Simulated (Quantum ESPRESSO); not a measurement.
# HfS2 (P-3m1) in Quantum ESPRESSO: settings compared

The runs below take HfS2 through Hubbard U by linear response, phonons, with PBEsol+U, PBE, RPBE.

Everything below comes from runs of Quantum ESPRESSO 7.5. Logs are shortened: lines on timing, memory, paths and dates and some standing lists are left out, and cuts for length are marked.

**The experiment to reproduce.**

“Stress-Tuned Optical Transitions in Layered 1T-MX2 (M=Hf, Zr, Sn; X=S, Se) Crystals”, 2022, pmc:9565717 quotes, for a bulk crystal of HfS2: band gap 1.96 eV (indirect).

The runs below are set against these values where they give the same quantity.

## (1) The crystal as given

It takes space group P-3m1 (No. 164, trigonal). The conventional cell has a = 3.640 Å, b = 3.640 Å, c = 6.056 Å, α = 90.00°, β = 90.00°, γ = 120.00°. Around Hf (site symmetry -3m) lie 6 S at 2.54 Å. S (site symmetry 3m) is surrounded by 3 Hf at 2.54 Å.

The cell is a database's computed one.

## (2) Hubbard U by linear response, PBEsol+U

Input file pw.in:

```
&CONTROL
  calculation = 'scf'
  prefix = 'pwscf'
  outdir = './tmp'
  pseudo_dir = './pseudo'
  tprnfor = .true.
  tstress = .true.
  disk_io = 'low'
/
&SYSTEM
  ibrav = 0
  nat = 3
  ntyp = 2
  ecutwfc = 58
  nbnd = 22
  occupations = 'smearing'
  smearing = 'fd'
  degauss = 0.00367493
/
&ELECTRONS
  conv_thr = 6d-10
  electron_maxstep = 120
  mixing_beta = 0.3
/
ATOMIC_SPECIES
Hf   178.4900 Hf.upf
S     32.0600 S.upf
CELL_PARAMETERS angstrom
   3.6396641800    0.0000000000    0.0000000000
  -1.8198320900    3.1520416411    0.0000000000
   0.0000000000    0.0000000000    6.0555624700
ATOMIC_POSITIONS crystal
Hf     0.0000000000    0.0000000000    0.0000000000
S      0.3333333333    0.6666666667    0.2360479500
S      0.6666666667    0.3333333333    0.7639520500
K_POINTS automatic
6 6 4 0 0 0
HUBBARD {ortho-atomic}
U Hf-5d 0.0001
```

Input file scf2.in:

```
&CONTROL
  calculation = 'scf'
  prefix = 'pwscf'
  outdir = './tmp'
  pseudo_dir = './pseudo'
  tprnfor = .true.
  tstress = .true.
  disk_io = 'low'
/
&SYSTEM
  ibrav = 0
  nat = 3
  ntyp = 2
  ecutwfc = 58
  nbnd = 22
  occupations = 'fixed'
/
&ELECTRONS
  conv_thr = 1d-13
  electron_maxstep = 120
  mixing_beta = 0.3
  startingpot = 'file'
  startingwfc = 'file'
/
ATOMIC_SPECIES
Hf   178.4900 Hf.upf
S     32.0600 S.upf
CELL_PARAMETERS angstrom
   3.6396641800    0.0000000000    0.0000000000
  -1.8198320900    3.1520416411    0.0000000000
   0.0000000000    0.0000000000    6.0555624700
ATOMIC_POSITIONS crystal
Hf     0.0000000000    0.0000000000    0.0000000000
S      0.3333333333    0.6666666667    0.2360479500
S      0.6666666667    0.3333333333    0.7639520500
K_POINTS automatic
6 6 4 0 0 0
HUBBARD {ortho-atomic}
U Hf-5d 0.0001
```

Input file hp.in:

```
&INPUTHP
  prefix = 'pwscf'
  outdir = './tmp'
  nq1 = 2
  nq2 = 2
  nq3 = 2
  conv_thr_chi = 1d-06
  niter_max = 80
  iverbosity = 1
  alpha_mix(1) = 0.3
/
```

Potentials or basis: PseudoDojo 0.4.1 SR PBEsol standard.

Run with:

```bash
> OMP_NUM_THREADS=1 pw.x -in pw.in > pw.out
> OMP_NUM_THREADS=1 pw.x -in scf2.in > scf2.out
> OMP_NUM_THREADS=1 hp.x -in hp.in > hp.out
```

pw.out:

```text
This program is part of the open-source Quantum ESPRESSO suite
     for quantum simulation of materials; please cite
[... 9 lines left out ...]
     --------------------
     sticks:   dense  smooth     PW     G-vecs:    dense   smooth      PW
     Sum         757     757    223                27991    27991    4477

     Using Slab Decomposition

     bravais-lattice index     =            0
     lattice parameter (alat)  =       6.8780  a.u.
     unit-cell volume          =     468.8181 (a.u.)^3
     number of atoms/cell      =            3
     number of atomic types    =            2
     number of electrons       =        24.00
     number of Kohn-Sham states=           22
     kinetic-energy cutoff     =      58.0000  Ry
     charge density cutoff     =     232.0000  Ry
     scf convergence threshold =      6.0E-10
     mixing beta               =       0.3000
     number of iterations used =            8  plain     mixing
     Exchange-correlation= PBESOL
                           (   1   4  10   8   0   0   0)
     Hubbard projectors: ortho-atomic
     Hubbard parameters of DFT+U (Dudarev formulation) in eV:
     U(Hf-5d) =  0.0001

     Internal variables: lda_plus_u =T, lda_plus_u_kind = 0

     Internal variables: orbital_resolved =F, hub_pot_fix =F, apply_U = F

     celldm(1)=   6.877968  celldm(2)=   0.000000  celldm(3)=   0.000000
     celldm(4)=   0.000000  celldm(5)=   0.000000  celldm(6)=   0.000000

     crystal axes: (cart. coord. in units of alat)
               a(1) = (   1.000000   0.000000   0.000000 )
               a(2) = (  -0.500000   0.866025   0.000000 )
               a(3) = (   0.000000   0.000000   1.663770 )

     reciprocal axes: (cart. coord. in units 2 pi/alat)
               b(1) = (  1.000000  0.577350 -0.000000 )
               b(2) = (  0.000000  1.154701  0.000000 )
               b(3) = (  0.000000 -0.000000  0.601045 )

     PseudoPot. # 1 for Hf read from file:
     Hf.upf
     Pseudo is Norm-conserving + core correction, Zval = 12.0
     Generated using ONCVPSP code by D. R. Hamann
     Using radial grid of 1656 points,  8 beta functions with:
                l(1) =   0
                l(2) =   0
                l(3) =   1
                l(4) =   1
                l(5) =   2
                l(6) =   2
                l(7) =   3
                l(8) =   3

     PseudoPot. # 2 for S  read from file:
     S.upf
     Pseudo is Norm-conserving + core correction, Zval =  6.0
     Generated using ONCVPSP code by D. R. Hamann
     Using radial grid of 1146 points,  6 beta functions with:
                l(1) =   0
                l(2) =   0
                l(3) =   1
                l(4) =   1
                l(5) =   2
                l(6) =   2

     atomic species   valence    mass     pseudopotential
     Hf               12.00   178.49000     Hf( 1.00)
[... 67 lines left out ...]

     Starting wfcs are   18 randomized atomic wfcs +    4 random wfcs

     Self-consistent Calculation

     iteration #  1     ecut=    58.00 Ry     beta= 0.30
     Davidson diagonalization with overlap
     ethr =  1.00E-02,  avg # of iterations =  6.6

     =================== HUBBARD OCCUPATIONS ===================
     ------------------------ ATOM    1 ------------------------
     Tr[ns(  1)] =   2.29534
     eigenvalues:
       0.160  0.171  0.171  0.323  0.323
     eigenvectors (columns):
       1.000 -0.000  0.000 -0.000  0.000
       0.000  0.376 -0.510 -0.634 -0.443
      -0.000  0.510  0.376 -0.443  0.634
      -0.000 -0.623 -0.459 -0.363  0.519
      -0.000 -0.459  0.623 -0.519 -0.363
     occupation matrix ns (before diag.):
       0.160  0.000  0.000  0.000  0.000
       0.000  0.262  0.000 -0.000  0.074
       0.000  0.000  0.262  0.074  0.000
       0.000 -0.000  0.074  0.232 -0.000
       0.000  0.074  0.000 -0.000  0.232

     Number of occupied Hubbard levels =    2.2953

     Threshold (ethr) on eigenvalues was too large:
     Diagonalizing with lowered threshold

     Davidson diagonalization with overlap
     ethr =  8.02E-04,  avg # of iterations =  1.4

     total energy              =    -157.16888270 Ry
     estimated scf accuracy    <       0.19198629 Ry
[... 57 lines left out ...]
     iteration # 10     ecut=    58.00 Ry     beta= 0.30
     Davidson diagonalization with overlap
     ethr =  6.42E-12,  avg # of iterations =  4.0

     End of self-consistent calculation

     =================== HUBBARD OCCUPATIONS ===================
     ------------------------ ATOM    1 ------------------------
     Tr[ns(  1)] =   2.71008
     eigenvalues:
       0.200  0.208  0.208  0.369  0.369
     eigenvectors (columns):
       1.000 -0.000  0.000 -0.000  0.000
       0.000  0.353 -0.506 -0.662 -0.425
      -0.000  0.506  0.353 -0.425  0.662
      -0.000 -0.646 -0.450 -0.333  0.519
      -0.000 -0.450  0.646 -0.519 -0.333
     occupation matrix ns (before diag.):
       0.200  0.000  0.000  0.000  0.000
       0.000  0.308  0.000 -0.000  0.078
       0.000  0.000  0.308  0.078  0.000
       0.000 -0.000  0.078  0.270 -0.000
[... 54 lines left out ...]
   -55.3185 -24.0114 -23.9487 -23.8991  -5.2771  -4.8789   2.4269   3.1129
     4.1529   4.4491   5.5482   5.7681   7.9510  10.3076  10.5425  12.2844
    12.4184  13.2137  13.8030  16.0979  17.8824  18.0451

          k = 0.0000-0.5774 0.0000 (  3498 PWs)   bands (ev):

   -55.3169 -24.0585 -23.9392 -23.9100  -5.0994  -4.6648   1.8040   3.7669
     4.1893   4.2257   4.8721   5.4003   7.9024  10.6517  10.6580  12.9180
    13.0955  13.1774  14.5647  16.0967  16.4322  16.8662

          k = 0.0000-0.5774 0.1503 (  3496 PWs)   bands (ev):

   -55.3169 -24.0585 -23.9393 -23.9100  -5.1304  -4.6232   1.7598   3.4689
     4.1321   4.3065   5.3251   5.4919   7.8484  10.6525  10.6681  12.4377
    12.8566  13.5338  13.9539  15.5532  16.6065  16.9812

          k = 0.0000-0.5774-0.3005 (  3500 PWs)   bands (ev):

   -55.3169 -24.0585 -23.9393 -23.9100  -5.1571  -4.5857   1.7127   3.2953
     4.0813   4.3468   5.5781   5.7321   7.7555  10.6463  10.6933  12.3496
    12.6546  12.9848  14.2396  14.6711  17.1948  17.7456

          k = 0.1667 0.2887 0.0000 (  3481 PWs)   bands (ev):
[... 61 lines left out ...]
   -55.3185 -24.0114 -23.9487 -23.8991  -5.2748  -4.8894   2.6038   3.2551
     4.1872   4.2176   5.4351   5.4406   8.0499  10.2904  10.4216  12.6901
    12.8893  13.2257  14.6457  15.9476  17.2229  17.3822

          k =-0.1667 0.4811-0.1503 (  3492 PWs)   bands (ev):

   -55.3169 -24.0336 -23.9403 -23.9345  -4.9787  -4.7977   2.2795   3.2414
     4.0631   4.4031   4.6585   5.2441   8.7974  10.0005  10.6296  12.1256
    13.5403  13.7119  14.6618  16.0442  16.4275  16.8087

     the Fermi energy is     7.2012 ev

!    total energy              =    -157.18133547 Ry
     estimated scf accuracy    <          2.2E-10 Ry
     smearing contrib. (-TS)   =      -0.00000009 Ry
     internal energy E=F+TS    =    -157.18133538 Ry

     The total energy is F=E-TS. E is the sum of the following terms:
     one-electron contribution =     -60.18926018 Ry
     hartree contribution      =      37.02595785 Ry
     xc contribution           =     -40.90129958 Ry
     ewald contribution        =     -93.11674049 Ry
     Hubbard energy            =       0.00000702 Ry

     convergence has been achieved in  10 iterations

     Forces acting on atoms (cartesian axes, Ry/au):

     atom    1 type  1   force =     0.00000000    0.00000000    0.00000000
     atom    2 type  2   force =     0.00000000    0.00000000   -0.00194437
     atom    3 type  2   force =     0.00000000    0.00000000    0.00194437

     Total force =     0.002750     Total SCF correction =     0.000013

     Computing stress (Cartesian axis) and pressure

          total   stress  (Ry/bohr**3)                   (kbar)     P=      -15.78
  -0.00014050   0.00000000   0.00000000          -20.67        0.00        0.00
   0.00000000  -0.00014050   0.00000000            0.00      -20.67        0.00
   0.00000000   0.00000000  -0.00004073            0.00        0.00       -5.99

=------------------------------------------------------------------------------=
   JOB DONE.
=------------------------------------------------------------------------------=
```

scf2.out:

```text
This program is part of the open-source Quantum ESPRESSO suite
     for quantum simulation of materials; please cite
[... 9 lines left out ...]
     --------------------
     sticks:   dense  smooth     PW     G-vecs:    dense   smooth      PW
     Sum         757     757    223                27991    27991    4477
[... 378 lines left out ...]
  -0.00014053   0.00000000   0.00000000          -20.67        0.00        0.00
  -0.00000000  -0.00014053   0.00000000           -0.00      -20.67        0.00
   0.00000000   0.00000000  -0.00004071            0.00        0.00       -5.99

=------------------------------------------------------------------------------=
   JOB DONE.
=------------------------------------------------------------------------------=
```

Wall time 12 min (1 thread of Arm Neoverse V1, shared host); peak memory 0.11 GiB.

Results:

- Free energy: -2138.5610 eV
- Pressure: -1.6 GPa
- Largest force: 0.050 eV/Å
- Band gap on the k mesh: 1.14 eV, indirect (least direct gap 1.92 eV)
- Hubbard U from linear response: 2.18 eV

Forces on the atoms (eV/Å):
```
Hf   0.000  0.000  0.000
S    0.000  0.000 -0.050
S    0.000  0.000  0.050
```

Eigenvalues of the final occupation matrices:
| site | spin | trace | eigenvalues |
| --- | --- | --- | --- |
| Hf 1 5d | each | 1.35 | 0.20 0.21 0.21 0.37 0.37 |

Hubbard U from linear response:
```tsv
site	manifold	U (eV)
1	Hf-5d	2.18
```
On the first site the bare response is -0.508 and the screened one -0.241 eV⁻¹.

Caveat: spin-orbit coupling is left out, which moves the levels of the heavy elements; this functional lacks dispersion, which binds the layers, so the pressure and a relaxed spacing across them are unreliable.

(Continued in part 2 of 3.)
